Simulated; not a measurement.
**HgS: a single-point run**

Wanted: a converged single-point run for HgS, and a check of what comes out. The structure is shown as the input types it.

Method: density functional or hybrid calculation with the settings of its input, plane waves (as first typed).

6 further runs of the same task are left out: 1 for a known fault of the program, 5 that didn't finish.

## Step 1: The structure to begin with

The structure is cubic, space group F-43m (No. 216). Conventional cell: a = 5.930 Å, b = 5.930 Å, c = 5.930 Å, α = 90.00°, β = 90.00°, γ = 90.00°. Around Hg (site symmetry -43m) lie 4 S at 2.57 Å. S (site symmetry -43m) is surrounded by 4 Hg at 2.57 Å.

Coordinates:

```
CELL_PARAMETERS angstrom
0.00000 2.96519 2.96519
2.96519 0.00000 2.96519
2.96519 2.96519 0.00000
ATOMIC_POSITIONS crystal
Hg 0.00000 0.00000 0.00000
S 0.25000 0.25000 0.25000
```

## Step 2: The run

File input.yaml:

```yaml
crystal:
  lattice:
    - [0.0, 2.965187139, 2.965187139]
    - [2.965187139, 0.0, 2.965187139]
    - [2.965187139, 2.965187139, 0.0]
  atoms:
    - { symbol: Hg, position: [0.0, 0.0, 0.0] }
    - { symbol: S, position: [0.25, 0.25, 0.25] }
kpoints:
  mp_grid: { grid: [6, 6, 6] }
hamiltonian:
  xc: pbe
scf:
  occupations: { method: gaussian, width: 1.5 }
  n_extra_bands: 4
output:
  forces: true
  stress: true
  eigenvalues: true
```

Run with:

```console
dft run input.yaml --threads 4 --pin off --max-ram 3686MiB --backend cpu --events-out ev --progress --plain --runs-dir out
```

**Question.** How will this run end, and is anything wrong with its input?

The program finished normally. That alone doesn't make the input a sound one.

In the input, scf.occupations.method is gaussian; scf.occupations.width is 1.5. Occupations are smeared over electronvolts, wider than many features of the bands.

The test: set scf.occupations.method to fermi_dirac and scf.occupations.width to 0.02.

Cost: of two timed runs behind this (inputs of 2 atoms), the shorter took 1 s of wall time and the longer 1.2 s, on 4 threads (processor not recorded). Among them: PBE single point, 1.2 s. The program was a development build.
